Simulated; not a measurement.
Input and command of a calculation (plane waves; scalar-relativistic PAW potentials unless the input names others):

```yaml
crystal:
  lattice:
    - [2.4649796689, 0.0, 0.0]
    - [-1.2324898345, 2.1347350131, 0.0]
    - [0.0, 0.0, 28.4768665492]
  atoms:
    - { symbol: C, position: [0.0, 0.0, 0.2633716818] }
    - { symbol: C, position: [0.6666666667, 0.3333333333, 0.2633716735] }
    - { symbol: C, position: [0.0, 0.0, 0.381685843] }
    - { symbol: C, position: [0.3333333333, 0.6666666667, 0.3816858347] }
    - { symbol: C, position: [0.0, 0.0, 0.5000000041] }
    - { symbol: C, position: [0.6666666667, 0.3333333333, 0.4999999959] }
    - { symbol: C, position: [0.0, 0.0, 0.6183141653] }
    - { symbol: C, position: [0.3333333333, 0.6666666667, 0.618314157] }
    - { symbol: C, position: [0.0, 0.0, 0.7366283265] }
    - { symbol: C, position: [0.6666666667, 0.3333333333, 0.7366283182] }
basis:
  ecutwfc: 420
kpoints:
  mp_grid: { grid: [15, 15, 1] }
hamiltonian:
  xc: pbe
  dispersion: d3bj
  hubbard: { sites: [{ species: C, l: f, u_eff: 4.0 }] }
scf:
  occupations: { method: gaussian, width: 0.1 }
  max_iter: 75
output:
  forces: true
  eigenvalues: true
  stress: true
efield:
  axis: 3
  dipole_correction: true
  ramp_width: 0.04
```

```bash
dft run input.yaml --threads 1 --pin off --max-ram 2560MiB --backend cpu --events-out ev --progress --plain --runs-dir out
```

Question: What is wrong with this input?

Answer: The program refuses it, because of a U on a shell that isn't there (hamiltonian.hubbard: not typed → {"sites": [{"species": "C", "l": "f", "u_eff": 4.0}]}). Without that key it is accepted.

Abridged log:
```
Error: inconsistent input (hamiltonian.hubbard.sites[].l, hamiltonian.hubbard.sites[].shell): the file of C doesn't list 4f, and it can't be added: PBE doesn't bind the shell 4f of the free atom, whose level lies at +1.13 eV. Type an atom or ion with it (hamiltonian.pseudopotentials.projection_atoms), take another file or name another shell
```